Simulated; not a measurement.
Input and command of a calculation (plane waves; scalar-relativistic PAW potentials unless the input names others):

```yaml
crystal:
  lattice:
    - [0.0, 2.846458122, 2.846458122]
    - [2.846458122, 0.0, 2.846458122]
    - [2.846458122, 2.846458122, 0.0]
  atoms:
    - { symbol: Mn, position: [0.25, 0.25, 0.25], spin: -0.96 }
    - { symbol: Mn, position: [0.75, 0.75, 0.75], spin: -0.96 }
    - { symbol: Mn, position: [0.5, 0.5, 0.5], spin: 2.92 }
    - { symbol: Ge, position: [0.0, 0.0, 0.0] }
basis:
  ecutwfc: 30
kpoints:
  mp_grid: { grid: [12, 12, 12] }
hamiltonian:
  xc: pbe
scf:
  occupations: { method: gaussian, width: 0.1 }
  max_iter: 100
output:
  forces: true
  eigenvalues: true
  stress: true
magnetization:
  spin_polarized: true
```

```bash
dft run input.yaml --threads 1 --pin off --max-ram 2560MiB --backend cpu --events-out ev --progress --plain --runs-dir out
```

**Question.** Will this input run?

**Answer.** The program refuses it, because of a cutoff far too low (basis.ecutwfc: 420 → 30). With the sound run's settings it is accepted.

Abridged log:
```
Error: inconsistent input (basis.ecutwfc, kpoints): the smallest per-k basis holds n_pw = 14 plane waves (k-point 6, counted from 0 among those solved) but the deck needs at least 31 band(s) per channel, and no run solves more bands than the smallest per-k basis has plane waves; raise basis.ecutwfc until the smallest per-k basis, which caps the automatic band count, holds at least 31 plane waves
```